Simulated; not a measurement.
# Ti5Si and its substituted relatives

The calculation used an electronic-structure code, DFT PBE, scalar-relativistic, plane waves, PAW. (420 eV cutoff, 12×12×12 k-mesh, Gaussian smearing of 0.10 eV, no spin polarisation)

Reference structure (relaxed):

```
CELL_PARAMETERS angstrom
2.52425 1.45737 4.43836
-2.52425 1.45737 4.43836
0.00000 -2.91475 4.43836
ATOMIC_POSITIONS crystal
Ti 0.15136 0.15136 0.15136
Ti 0.60456 0.39544 0.00000
Ti 0.00000 0.60456 0.39544
Ti 0.84864 0.84864 0.84864
Ti 0.39544 0.00000 0.60456
Si 0.50000 0.50000 0.50000
```

Each substitution replaces an element on all its sites; cell and atoms are then relaxed within the symmetry of the start. The crystals needn't be the stable forms of their compositions. Lengths are those of the primitive cell. Mesh and smearing follow each crystal's size and gap, and all runs are without spin polarisation.

A cell with an odd number of electrons and no spin polarisation is a metal by construction and may be lower with spin. Spin-orbit coupling is left out, which matters for the bands and energies of heavy elements.

(1) Give the relaxed structure after Si→P.

(2) Give the relaxed structure after Ti→Zr.

Results:

(1)
```
CELL_PARAMETERS angstrom
2.52917 1.46022 4.30174
-2.52917 1.46022 4.30174
0.00000 -2.92043 4.30174
ATOMIC_POSITIONS crystal
Ti 0.14547 0.14547 0.14547
Ti 0.59434 0.40566 0.00000
Ti 0.00000 0.59434 0.40566
Ti 0.85453 0.85453 0.85453
Ti 0.40566 0.00000 0.59434
P 0.50000 0.50000 0.50000
```
The structure is trigonal, space group R32 (No. 155). Conventional cell: a = 5.058 Å, b = 5.058 Å, c = 12.905 Å, α = 90.00°, β = 90.00°, γ = 120.00°. Ti (site symmetry 3) is surrounded by 9 Ti at 2.78 to 2.97 Å and 3 P at 2.93 Å. Ti (site symmetry 2) is surrounded by 2 P at 2.64 Å and 8 Ti at 2.66 to 2.87 Å. P (site symmetry 32) has 12 Ti at 2.64 to 2.93 Å as nearest neighbours.

(2)
```
CELL_PARAMETERS angstrom
2.78471 1.60775 4.78730
-2.78471 1.60775 4.78730
0.00000 -3.21551 4.78730
ATOMIC_POSITIONS crystal
Zr 0.14961 0.14961 0.14961
Zr 0.59973 0.40027 0.00000
Zr 0.00000 0.59973 0.40027
Zr 0.85039 0.85039 0.85039
Zr 0.40027 0.00000 0.59973
Si 0.50000 0.50000 0.50000
```
Symmetry: R32, No. 155, trigonal system. Conventional cell: a = 5.569 Å, b = 5.569 Å, c = 14.362 Å, α = 90.00°, β = 90.00°, γ = 120.00°. Around Zr (site symmetry 3) lie 9 Zr at 3.10 to 3.25 Å and 3 Si at 3.22 Å. Around Zr (site symmetry 2) lie 2 Si at 2.94 Å and 8 Zr at 2.95 to 3.14 Å. Si (site symmetry 32) has 12 Zr at 2.94 to 3.22 Å as nearest neighbours.

Time and hardware: 4 of the runs behind this (PBE cell relaxation; inputs of 6 atoms) needed 1.7 to 12 min of wall time each, on one thread of AMD EPYC 7R13 (Zen 3) or AMD EPYC 9R45 (Zen 5). Launch command: `dft run input.yaml --threads 1 --pin off --max-ram 2560MiB --backend cpu --events-out ev --progress --plain --runs-dir out`. The hosts were shared, so the times are rough. The program was a development build.
